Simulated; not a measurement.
Runs of the program on FeO (Wuestite). It takes space group Fm-3m (No. 225, cubic). Conventional cell: a = 4.311 Å, b = 4.311 Å, c = 4.311 Å, α = 90.00°, β = 90.00°, γ = 90.00°. Around Fe (site symmetry m-3m) lie 6 O at 2.16 Å. O (site symmetry m-3m) is surrounded by 6 Fe at 2.16 Å.

| task | level | cell | k mesh | cutoff (eV) | smearing | gap on the mesh (eV) | pressure (GPa) | moment (μB) | relaxed volume (Å³/atom) |
| --- | --- | --- | --- | --- | --- | --- | --- | --- | --- |
| band structure | PBEsol | strain_z_fixed_volume = 0 | 11 × 11 × 11 | 349 | fermi-dirac 0.05 eV | - | -8.6 | 4.00 | - |
| relaxation of cell and atoms | PBEsol | relaxed to 20 GPa | 11 × 11 × 11 | - | fermi-dirac 0.05 eV | - | 20.0 | 3.85 | - |
| relaxation of cell and atoms | PBEsol | relaxed to 10 GPa | 11 × 11 × 11 | - | fermi-dirac 0.05 eV | - | 10.0 | (a) | - |
| relaxation of cell and atoms | BLYP | relaxed | 11 × 11 × 11 | - | fermi-dirac 0.05 eV | - | 0.0 | 4.00 | 10.39 |
| single point | PBE | as given | 11 × 11 × 11 | 349 | gaussian 0.028 eV | none | -0.4 | 4.00 | - |
| phonons | PBE | as given | 8 × 8 × 8 | 373 | fermi-dirac 0.05 eV | none | - | 4.00 | - |
| relaxation of cell and atoms | PBEsol | relaxed | 11 × 11 × 11 | - | fermi-dirac 0.05 eV | - | 0.0 | 4.00 | (b) |
| single point | PBE | as given | 11 × 11 × 11 | 349 | gaussian 0.017 eV | none | -0.4 | 4.00 | - |
| single point | PBE | as given | 11 × 11 × 11 | 349 | gaussian 0.024 eV | none | -0.4 | 4.00 | - |
| relaxation of cell and atoms | PBEsol | relaxed to 5 GPa | 11 × 11 × 11 | - | fermi-dirac 0.05 eV | - | 5.0 | 4.00 | - |
| relaxation of cell and atoms | PBEsol | relaxed to 30 GPa | 11 × 11 × 11 | - | fermi-dirac 0.05 eV | - | 30.0 | 3.68 | - |
| single point | PBE | as given | 11 × 11 × 11 | 349 | gaussian 0.011 eV | none | -0.4 | 4.00 | - |

Alike in all rows: potentials or basis all-electron LAPW, scalar-relativistic; spin collinear, ferromagnetic start; basis error allowed 0.001 eV/atom.

Task: Fill in the values left out.

Result: (a) 3.98; (b) 9.57.

Caveats: a cell with one magnetic atom can't hold antiferromagnetic order, which such compounds often take; semilocal functionals often make such compounds metallic where correlation or magnetic order opens a gap, which also shifts bond lengths (some runs); the k mesh is thin for a metal, which can move the energy by tens of meV per atom (some runs); a metal's response needs a denser mesh (some runs); the volume moved by over 15 % (some runs).

A gap of «none» marks a metal or a gap under the smearing width.

Wall time of the runs: PBE single point (4 runs, 2 atoms), 9.8 to 11 s each; PBEsol band structure (2 atoms), 13 s; BLYP cell relaxation (2 atoms), 28 s; PBE phonon run, 32 s; PBEsol cell relaxation (5 runs, 2 atoms), 31 to 43 s each. They ran on 2 threads of Arm Neoverse V1 or Arm Neoverse V2. Launch command: `dft run input.yaml --threads 2 --pin off --max-ram 6144MiB --backend cpu --events-out ev --progress --plain --runs-dir out`. The times give a sense of scale, and aren't a controlled comparison. The hosts were shared, and the program was a development build.
